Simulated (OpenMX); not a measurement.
# Cu2O (Cuprite) (Pn-3m) in OpenMX: equation of state

How stiff is Cu2O (Cuprite) in PBE, and what volume does it want? The cell is scaled to several volumes.

All numbers are computed with OpenMX 3.8.5; they aren't measurements. Logs are shortened: lines on timing, memory, paths and dates and some standing lists are left out, and cuts for length are marked.

**What was measured.**

“Phonons, Nature of Bonding and Their Relation to Anomalous Thermal Expansion Behavior of M2O (M=Au, Ag, Cu)”, 2013, arxiv:1311.4701 quotes, for a bulk crystal of Cu2O: bulk modulus 112 GPa.

The results are compared with them further down.

## (1) Starting point

It takes space group Pn-3m (No. 224, cubic). Conventional cell: a = 4.260 Å, b = 4.260 Å, c = 4.260 Å, α = 90.00°, β = 90.00°, γ = 90.00°. Around Cu (site symmetry -3m) lie 2 O at 1.84 Å. O (site symmetry -43m) is surrounded by 4 Cu at 1.84 Å.

## (2) Single point, PBE, 12.63 Å³/atom (volume scaled by 0.98)

The input, Cu2O.dat:

```
System.CurrrentDirectory             ./
System.Name                          Cu2O
DATA.PATH                            ./DFT_DATA13
level.of.stdout                      1
level.of.fileout                     0
Species.Number                       2
<Definition.of.Atomic.Species
  Cu  Cu6.0H-s3p2d2          Cu_PBE13H
  O   O6.0-s2p2d1            O_PBE13
Definition.of.Atomic.Species>

Atoms.Number                         6
Atoms.SpeciesAndCoordinates.Unit     FRAC
<Atoms.SpeciesAndCoordinates
    1  Cu    0.7500000000    0.2500000000    0.7500000000   9.500  9.500
    2  Cu    0.7500000000    0.7500000000    0.2500000000   9.500  9.500
    3  Cu    0.2500000000    0.7500000000    0.7500000000   9.500  9.500
    4  Cu    0.2500000000    0.2500000000    0.2500000000   9.500  9.500
    5  O     0.5000000000    0.5000000000    0.5000000000   3.000  3.000
    6  O     0.0000000000    0.0000000000    0.0000000000   3.000  3.000
Atoms.SpeciesAndCoordinates>

Atoms.UnitVectors.Unit               Ang
<Atoms.UnitVectors
     4.2314085345    0.0000000000    0.0000000000
     0.0000000000    4.2314085345    0.0000000000
     0.0000000000    0.0000000000    4.2314085345
Atoms.UnitVectors>

scf.XcType                           GGA-PBE
scf.SpinPolarization                 off
scf.ElectronicTemperature            580.226
scf.maxIter                          100
scf.EigenvalueSolver                 band
scf.Kgrid                            7 7 7
scf.Mixing.Type                      rmm-diisk
scf.Init.Mixing.Weight               0.05
scf.Min.Mixing.Weight                0.001
scf.Max.Mixing.Weight                0.3
scf.Mixing.History                   25
scf.Mixing.StartPulay                8
scf.criterion                        1.0e-8
MD.Type                              nomd
scf.Ngrid                            56 56 56
scf.energycutoff                     500.0
```

Potentials or basis: OpenMX 2013 PBE set, Cu6.0H-s3p2d2, O6.0-s2p2d1, fixed grid of 56 × 56 × 56 points.

Started as:

```console
$ openmx Cu2O.dat -nt 1 > Cu2O.std
```

Cu2O.out:

```text
Required cutoff energy (Ryd) for 3D-grids = 484.0700
      Used cutoff energy (Ryd) for 3D-grids = 484.0700, 484.0700, 484.0700
  Num. of grids of a-, b-, and c-axes = 56, 56, 56

  Num.Grid1.    56
  Num.Grid2.    56
  Num.Grid3.    56

  Cell_Volume =    511.271259797671 (Bohr^3)
  GridVol     =      0.002911302272 (Bohr^3)
  Cell vectors (bohr) of the grid cell (gtv)
    gtv_a =  0.142789333499,  0.000000000000,  0.000000000000
    gtv_b =  0.000000000000,  0.142789333499,  0.000000000000
    gtv_c =  0.000000000000,  0.000000000000,  0.142789333499
    |gtv_a| =  0.142789333499
    |gtv_b| =  0.142789333499
    |gtv_c| =  0.142789333499

***********************************************************

***********************************************************
                  SCF history at MD= 1
***********************************************************

   SCF=   1  NormRD=  1.000000000000  Uele= -125.217621408961
   SCF=   2  NormRD=  3.592889557122  Uele= -124.512493520863
   SCF=   3  NormRD=  3.564328026288  Uele= -124.471852787117
   SCF=   4  NormRD=  2.110363019200  Uele= -121.948489132452
   SCF=   5  NormRD=  1.518015965925  Uele= -120.854727853869
   SCF=   6  NormRD=  1.074582147306  Uele= -120.679510257797
   SCF=   7  NormRD=  0.753032012244  Uele= -120.598146251171
   SCF=   8  NormRD=  0.526590218410  Uele= -120.546432550291
   SCF=   9  NormRD=  0.007368778988  Uele= -120.425904197071
   SCF=  10  NormRD=  0.004475569199  Uele= -120.425242336278
   SCF=  11  NormRD=  0.000701928094  Uele= -120.424783944066
   SCF=  12  NormRD=  0.000289045545  Uele= -120.425863830884
   SCF=  13  NormRD=  0.000051172044  Uele= -120.425598170427
   SCF=  14  NormRD=  0.000005023879  Uele= -120.425564752630
   SCF=  15  NormRD=  0.000002909688  Uele= -120.425564048616
   SCF=  16  NormRD=  0.000000130342  Uele= -120.425563393965
   SCF=  17  NormRD=  0.000000012154  Uele= -120.425563293538
   SCF=  18  NormRD=  0.000000000262  Uele= -120.425563279668
   SCF=  19  NormRD=  0.000000000170  Uele= -120.425563279537

***********************************************************
        Total energy (Hartree) at MD = 1
***********************************************************

  Uele.       -120.425563279537

  Ukin.        481.560956004827
  UH0.       -7234.312880342296
  UH1.           0.059758769707
  Una.        -494.299352760034
  Unl.          -2.333163731025
  Uxc0.        -47.189281267465
  Uxc1.        -47.189281267465
  Ucore.      6520.346833592203
  Uhub.          0.000000000000
  Ucs.           0.000000000000
  Uzs.           0.000000000000
  Uzo.           0.000000000000
  Uef.           0.000000000000
  UvdW           0.000000000000
  Utot.       -823.356411001549

  Note:
[... 19 lines left out ...]
  (see also PRB 72, 045121(2005) for the energy contributions)

  Chemical potential (Hartree)      -0.183748579877

***********************************************************
           Eigenvalues (Hartree) of SCF KS-eq.
***********************************************************

   Chemical Potential (Hatree) =  -0.18374857987737
   Number of States            =  88.00000000000001
   Eigenvalues
              Up-spin           Down-spin

   kloop=0
   k1=  -0.42857 k2=  -0.42857 k3=  -0.42857

    1   -4.31815093113512  -4.31815093113512
    2   -4.31815002232901  -4.31815002232901
    3   -4.31815002038828  -4.31815002038828
    4   -4.31809016883339  -4.31809016883339
    5   -2.76036021495007  -2.76036021495007
    6   -2.75991034649991  -2.75991034649991
[... 42 lines left out ...]
   49   -0.01128865511855  -0.01128865511855
   50   -0.01128850351660  -0.01128850351660
   [... 52 higher levels ...]

   kloop=1
   k1=  -0.42857 k2=  -0.42857 k3=  -0.28571

    1   -4.31814921043798  -4.31814921043798
    2   -4.31814840634180  -4.31814840634180
    3   -4.31814081016328  -4.31814081016328
    4   -4.31809280630222  -4.31809280630222
    5   -2.76032101837235  -2.76032101837235
    6   -2.75996175054315  -2.75996175054315
[... 42 lines left out ...]
   49   -0.00598233468274  -0.00598233468274
   50   -0.00211866792479  -0.00211866792479
   [... 52 higher levels ...]

   [... 169 further k-points ...]

   kloop=171
   k1=   0.00000 k2=  -0.00000 k3=   0.00000

    1   -4.31815826398407  -4.31815826398407
    2   -4.31814266946554  -4.31814266946554
    3   -4.31814266785265  -4.31814266785265
    4   -4.31814266627792  -4.31814266627792
    5   -2.76036439620137  -2.76036439620137
    6   -2.75989543056280  -2.75989543056280
[... 42 lines left out ...]
   49    0.10575748724900   0.10575748724900
   50    0.10575749439641   0.10575749439641
   [... 52 higher levels ...]

***********************************************************
                   Mulliken populations
***********************************************************

  Total spin moment (muB)   0.000000000

                    Up spin      Down spin     Sum           Diff
      1   Cu      9.394298559  9.394298559  18.788597118   0.000000000
      2   Cu      9.394298569  9.394298569  18.788597138   0.000000000
      3   Cu      9.394298560  9.394298560  18.788597120   0.000000000
      4   Cu      9.394298569  9.394298569  18.788597138   0.000000000
      5    O      3.211402872  3.211402872   6.422805744   0.000000000
      6    O      3.211402872  3.211402872   6.422805744   0.000000000

 Sum of MulP: up   =    44.00000 down          =    44.00000
              total=    88.00000 ideal(neutral)=    88.00000

  Decomposed Mulliken populations

    1   Cu          Up spin      Down spin     Sum           Diff
            multiple
  s           0    1.000099436  1.000099436   2.000198871   0.000000000
   sum over m      1.000099436  1.000099436   2.000198871   0.000000000
  s           1    0.286479394  0.286479394   0.572958789   0.000000000
   sum over m      0.286479394  0.286479394   0.572958789   0.000000000
  s           2    0.000576317  0.000576317   0.001152635   0.000000000
   sum over m      0.000576317  0.000576317   0.001152635   0.000000000
   sum over m+mul  1.287155147  1.287155147   2.574310295   0.000000000
  px          0    0.998248722  0.998248722   1.996497443   0.000000000
  py          0    0.998248723  0.998248723   1.996497445   0.000000000
  pz          0    0.998248727  0.998248727   1.996497454   0.000000000
   sum over m      2.994746171  2.994746171   5.989492342   0.000000000
  px          1    0.105179062  0.105179062   0.210358124   0.000000000
  py          1    0.105179232  0.105179232   0.210358465   0.000000000
  pz          1    0.105179189  0.105179189   0.210358377   0.000000000
   sum over m      0.315537483  0.315537483   0.631074966   0.000000000
   sum over m+mul  3.310283654  3.310283654   6.620567309   0.000000000
  d3z^2-r^2   0    0.980130368  0.980130368   1.960260737   0.000000000
  dx^2-y^2    0    0.980130402  0.980130402   1.960260804   0.000000000
  dxy         0    0.925794798  0.925794798   1.851589595   0.000000000
  dxz         0    0.925794793  0.925794793   1.851589585   0.000000000
  dyz         0    0.925794844  0.925794844   1.851589687   0.000000000
   sum over m      4.737645204  4.737645204   9.475290408   0.000000000
  d3z^2-r^2   1    0.010370797  0.010370797   0.020741593   0.000000000
  dx^2-y^2    1    0.010370782  0.010370782   0.020741565   0.000000000
  dxy         1    0.012824325  0.012824325   0.025648650   0.000000000
  dxz         1    0.012824321  0.012824321   0.025648641   0.000000000
  dyz         1    0.012824329  0.012824329   0.025648657   0.000000000
   sum over m      0.059214553  0.059214553   0.118429106   0.000000000
   sum over m+mul  4.796859757  4.796859757   9.593719515   0.000000000
[... 121 lines left out ...]
    6    O          Up spin      Down spin     Sum           Diff
            multiple
  s           0    0.856312058  0.856312058   1.712624117   0.000000000
   sum over m      0.856312058  0.856312058   1.712624117   0.000000000
  s           1   -0.002932467 -0.002932467  -0.005864934   0.000000000
   sum over m     -0.002932467 -0.002932467  -0.005864934   0.000000000
   sum over m+mul  0.853379591  0.853379591   1.706759183   0.000000000
  px          0    0.785820082  0.785820082   1.571640164   0.000000000
  py          0    0.785819823  0.785819823   1.571639646   0.000000000
  pz          0    0.785819877  0.785819877   1.571639755   0.000000000
   sum over m      2.357459782  2.357459782   4.714919564   0.000000000
  px          1   -0.005400145 -0.005400145  -0.010800290   0.000000000
  py          1   -0.005400158 -0.005400158  -0.010800317   0.000000000
  pz          1   -0.005400156 -0.005400156  -0.010800312   0.000000000
   sum over m     -0.016200459 -0.016200459  -0.032400919   0.000000000
   sum over m+mul  2.341259323  2.341259323   4.682518645   0.000000000
  d3z^2-r^2   0    0.003354645  0.003354645   0.006709290   0.000000000
  dx^2-y^2    0    0.003354644  0.003354644   0.006709288   0.000000000
  dxy         0    0.003351557  0.003351557   0.006703114   0.000000000
  dxz         0    0.003351556  0.003351556   0.006703112   0.000000000
  dyz         0    0.003351556  0.003351556   0.006703112   0.000000000
   sum over m      0.016763958  0.016763958   0.033527916   0.000000000
   sum over m+mul  0.016763958  0.016763958   0.033527916   0.000000000

***********************************************************
       xyz-coordinates (Ang) and forces (Hartree/Bohr)
***********************************************************

<coordinates.forces
  6
    1    Cu     3.17356   1.05785   3.17356  -0.000000000045 -0.000000000048  0.000000000048
    2    Cu     3.17356   3.17356   1.05785  -0.000000000046  0.000000000048 -0.000000000048
    3    Cu     1.05785   3.17356   3.17356  -0.000000000046 -0.000000000048 -0.000000000048
    4    Cu     1.05785   1.05785   1.05785  -0.000000000045  0.000000000048  0.000000000048
    5     O     2.11570   2.11570   2.11570   0.000000000010  0.000000000033 -0.000000001019
    6     O     0.00000   0.00000   0.00000   0.000000000160 -0.000000000033  0.000000001019
coordinates.forces>

***********************************************************
       Fractional coordinates of the final structure
***********************************************************

     1     Cu     0.75000000000000   0.25000000000000   0.75000000000000
     2     Cu     0.75000000000000   0.75000000000000   0.25000000000000
     3     Cu     0.25000000000000   0.75000000000000   0.75000000000000
     4     Cu     0.25000000000000   0.25000000000000   0.25000000000000
     5      O     0.50000000000000   0.50000000000000   0.50000000000000
     6      O     0.00000000000000   0.00000000000000   0.00000000000000
```

Wall time 3.5 min (1 thread of Arm Neoverse V2, shared host); peak memory 1.3 GiB.

Results:

```yaml
Free_energy: -22404.6694 eV
Band_gap_on_the_k_mesh: 0.59 eV, direct
Mulliken_charges: Cu +0.21; O -0.42 e
```

Caveat: Mulliken charges move with the basis; an odd mesh through Γ misses points on the zone boundary, where band edges often lie; the basis of atomic orbitals isn't converged, which shifts pressures, moduli and gaps.

## (3) Single point, PBE, 13.14 Å³/atom (volume scaled by 1.02)

Cu2O.dat, as its differences from that of step 2:

```diff
@@ -24,5 +24,5 @@
 <Atoms.UnitVectors
-     4.2314085345    0.0000000000    0.0000000000
-     0.0000000000    4.2314085345    0.0000000000
-     0.0000000000    0.0000000000    4.2314085345
+     4.2882127427    0.0000000000    0.0000000000
+     0.0000000000    4.2882127427    0.0000000000
+     0.0000000000    0.0000000000    4.2882127427
 Atoms.UnitVectors>
```

Potentials or basis: OpenMX 2013 PBE set, Cu6.0H-s3p2d2, O6.0-s2p2d1, fixed grid of 56 × 56 × 56 points.

Started as:

```console
$ openmx Cu2O.dat -nt 1 > Cu2O.std
```

Wall time 3.4 min (1 thread of Arm Neoverse V2, shared host); peak memory 1.2 GiB.

It converged, with:

```
Free energy            : -22404.7898 eV
Band gap on the k mesh : 0.50 eV, direct
Mulliken charges       : Cu +0.21; O -0.43 e
```

Caveat: Mulliken charges move with the basis; an odd mesh through Γ misses points on the zone boundary, where band edges often lie; the basis of atomic orbitals isn't converged, which shifts pressures, moduli and gaps.

## (4) Single point, PBE, 12.37 Å³/atom (volume scaled by 0.96)

Cu2O.dat, as its differences from that of step 3:

```diff
@@ -24,5 +24,5 @@
 <Atoms.UnitVectors
-     4.2882127427    0.0000000000    0.0000000000
-     0.0000000000    4.2882127427    0.0000000000
-     0.0000000000    0.0000000000    4.2882127427
+     4.2024253747    0.0000000000    0.0000000000
+     0.0000000000    4.2024253747    0.0000000000
+     0.0000000000    0.0000000000    4.2024253747
 Atoms.UnitVectors>
```

Started as:

```console
$ openmx Cu2O.dat -nt 1 > Cu2O.std
```

Wall time 3.5 min (1 thread of Arm Neoverse V2, shared host); peak memory 1.3 GiB.

It converged, with:

```yaml
Free_energy: -22404.5706 eV
Band_gap_on_the_k_mesh: 0.64 eV, direct
Mulliken_charges: Cu +0.21; O -0.42 e
```

Caveat: Mulliken charges move with the basis; an odd mesh through Γ misses points on the zone boundary, where band edges often lie; the basis of atomic orbitals isn't converged, which shifts pressures, moduli and gaps.

## (5) Single point, PBE, 13.40 Å³/atom (volume scaled by 1.04)

Cu2O.dat, as its differences from that of step 4:

```diff
@@ -24,5 +24,5 @@
 <Atoms.UnitVectors
-     4.2024253747    0.0000000000    0.0000000000
-     0.0000000000    4.2024253747    0.0000000000
-     0.0000000000    0.0000000000    4.2024253747
+     4.3160590603    0.0000000000    0.0000000000
+     0.0000000000    4.3160590603    0.0000000000
+     0.0000000000    0.0000000000    4.3160590603
 Atoms.UnitVectors>
```

Started as:

```console
$ openmx Cu2O.dat -nt 1 > Cu2O.std
```

It took 3.1 min on 1 thread of Arm Neoverse V2, shared host; peak memory 1.1 GiB.

It converged, with:

| Quantity | Value |
| --- | --- |
| Free energy | -22404.8140 eV |
| Band gap on the k mesh | 0.46 eV, direct |
| Mulliken charges | Cu +0.21; O -0.43 e |

Caveat: Mulliken charges move with the basis; an odd mesh through Γ misses points on the zone boundary, where band edges often lie; the basis of atomic orbitals isn't converged, which shifts pressures, moduli and gaps.

## (6) Single point, PBE, 12.11 Å³/atom (volume scaled by 0.94)

Cu2O.dat, as its differences from that of step 5:

```diff
@@ -24,5 +24,5 @@
 <Atoms.UnitVectors
-     4.3160590603    0.0000000000    0.0000000000
-     0.0000000000    4.3160590603    0.0000000000
-     0.0000000000    0.0000000000    4.3160590603
+     4.1730368231    0.0000000000    0.0000000000
+     0.0000000000    4.1730368231    0.0000000000
+     0.0000000000    0.0000000000    4.1730368231
 Atoms.UnitVectors>
```

Potentials or basis: OpenMX 2013 PBE set, Cu6.0H-s3p2d2, O6.0-s2p2d1, fixed grid of 56 × 56 × 56 points.

Started as:

```console
$ openmx Cu2O.dat -nt 1 > Cu2O.std
```

Wall time 3.5 min (1 thread of Arm Neoverse V2, shared host); peak memory 1.3 GiB.

It converged, with:

| Item | Value |
| --- | --- |
| Free energy | -22404.4386 eV |
| Band gap on the k mesh | 0.70 eV, direct |
| Mulliken charges | Cu +0.21; O -0.42 e |

Caveat: Mulliken charges move with the basis; an odd mesh through Γ misses points on the zone boundary, where band edges often lie; the basis of atomic orbitals isn't converged, which shifts pressures, moduli and gaps.

(Continued in part 2 of 2.)
